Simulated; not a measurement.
Rough cost of magnetic runs on BeCo (Pm-3m), 2 threads of Arm Neoverse V2, on a shared host.

```
Be Co
1.0
     2.60600    0.00000    0.00000
     0.00000    2.60600    0.00000
     0.00000    0.00000    5.21200
Be Co
2 2
Direct
  0.00000 0.00000 0.00000
  0.00000 0.00000 0.50000
  0.50000 0.50000 0.25000
  0.50000 0.50000 0.75000
```

| run | functional, mesh | k points solved | bands | iterations | wall time (s) | peak memory (GiB) |
| --- | --- | --- | --- | --- | --- | --- |
| LAPW: parallel moments | PBE, 11×11×6 | 84 | 26 | 12 | 34 | 0.74 |
| PAW: parallel moments | PBE, 11×11×6 | 84 | 26 | 17 | 7 | 0.39 |
| LAPW: start Co3↑ Co4↓ | PBE, 11×11×6 | 84 | 26 | 21 | 29 | 0.74 |
| PAW: no spin polarisation | PBE, 11×11×6 | 84 | 23 | 6 | 1.9 | 0.34 |
| PAW: start Co3↑ Co4↓ | PBE, 11×11×6 | 84 | 24 | 20 | 4.6 | 0.38 |

Roughly how much dearer is an iteration by LAPW than by PAW among the runs with the first row's mesh and spin treatment (collinear)?

About 6 times (medians of wall time over iterations; times from a shared host are rough).
